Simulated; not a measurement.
## ZrO: what symmetry allows forces and stress to be

```yaml
crystal:
  lattice:
    - [0.00000, 2.31000, 2.31000]
    - [2.31000, 0.00000, 2.31000]
    - [2.31000, 2.31000, 0.00000]
  atoms:
    - { symbol: Zr, position: [0.00974, 0.00974, 0.99026] }
    - { symbol: O, position: [0.50000, 0.50000, 0.50000] }
```

Level of theory: DFT PBEsol, scalar-relativistic, plane waves, PAW.

Plane waves to 420 eV, a k mesh through Γ of 14×14×14 on the computed 2-atom cell and Gaussian smearing (0.10 eV); no spin polarisation.

This distorted cell has space group I4mm, with 8 operations.

**Question.** Without a calculation: in which directions can each atom feel a force?

**Answer.** A force must be left unchanged by every operation that keeps its atom in place, so it lies in the space that those operations leave fixed. Atoms that the group maps onto each other feel forces of one size.
```csv
atom,site symmetry,operations at the site,equivalent to atom,allowed force (Cartesian)
Zr1,4mm,8,1,"along (0.00, 0.00, 1.00)"
O2,4mm,8,2,"along (0.00, 0.00, 1.00)"
```

That leaves 2 independent force components of 6, tied by 1 condition that the forces sum to zero, so 1 remains. A relaxation in this cell that keeps the symmetry moves the atoms in these directions alone.

**Question.** And the stress tensor?

**Answer.** It must be invariant under the point group, which leaves 2 independent components: yz, xz, xy vanish; xx = yy.

**Question.** Do the computed values obey this?

**Answer.** Yes. Forces (eV/Å):
```
Zr1  0.000  0.000 -0.274
O2   0.000  0.000  0.274
```

Stress (GPa, compression positive, xx yy zz yz xz xy): -10.28 -10.28 -9.78 0.00 0.00 0.00. The program imposes the same operations on density, forces and stress, so this confirms the analysis and is no independent test of the calculation.

The PBEsol single point behind this (2 atoms in its input) needed 12 s (wall time) on one thread (processor not recorded). Launch command: `dft run input.yaml --threads 1 --pin off --max-ram 1331MiB --backend cpu --events-out ev --progress --plain --runs-dir out`. The program was a development build.
